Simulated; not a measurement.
Computed with an electronic-structure code, not measured. Plane-wave DFT: an element X is put into a periodic supercell of the crystal below and the atoms relax. X is one of the candidates, and is told by the neutral defect's formation energy over the elements (uncorrected), its moments where the run had spin, and its relaxed neighbours, eight at most.

```
cell
1.0
     2.2168  -14.0438    0.0000
     2.2168   14.0438    0.0000
     0.0000    0.0000    4.4314
La Te
2 6
Direct
  0.1732 0.8268 0.7500
  0.8268 0.1732 0.2500
  0.9204 0.0796 0.7500
  0.0796 0.9204 0.2500
  0.5796 0.4204 0.7500
  0.4204 0.5796 0.2500
  0.2936 0.7064 0.7500
  0.7064 0.2936 0.2500
```

- host atoms in supercell: 32
- functional: PBE
- wave cutoff: 420 eV
- k mesh: 3, 3, 2
- k shift: 0, 0, 0.5 mesh steps
- gaussian smearing: 0.05 eV
- start displacement: 0.03 angstrom
- electrons started on: no chosen atoms
- candidate elements: N, O, F, P, Cu, Ba
- found formation energy: 1.317 eV
- found largest move from host sites: 0.404 angstrom

```
supercell vector  supercell times a (host cell vectors)  supercell times b (host cell vectors)  supercell times c (host cell vectors)
               A                                      0                                      0                                      2
               B                                     -2                                     -2                                      0
               C                                      1                                      0                                      0
```

| change element | change kind | change place a (host cell vectors) | change place b (host cell vectors) | change place c (host cell vectors) |
| --- | --- | --- | --- | --- |
| X | on Te | -0.0796 | -0.9204 | 0.75 |

```csv
found neighbour element,found neighbour distance (angstrom)
Te,2.95
Te,2.953
Te,2.962
Te,2.968
La,3.125
La,3.129
Te,3.895
Te,3.898
```

**Question.** Which element is X?

**Answer.** P.

Caveats: one random start near the defect, so other minima are possible; the supercell is small.

Wall-clock times: PBE single point (32 atoms), 13 s; PBE cell relaxation (8 atoms), 79 s; PBE relaxation (32 atoms), 3 min. They ran on 8 threads of Intel Xeon 6975P-C (Granite Rapids). Launch command: `dft run input.yaml --threads 8 --pin off --max-ram 14336MiB --backend cpu --events-out ev --progress --plain --runs-dir out`. This isn't a like-for-like benchmark. The machines were shared, and the program was a development build.
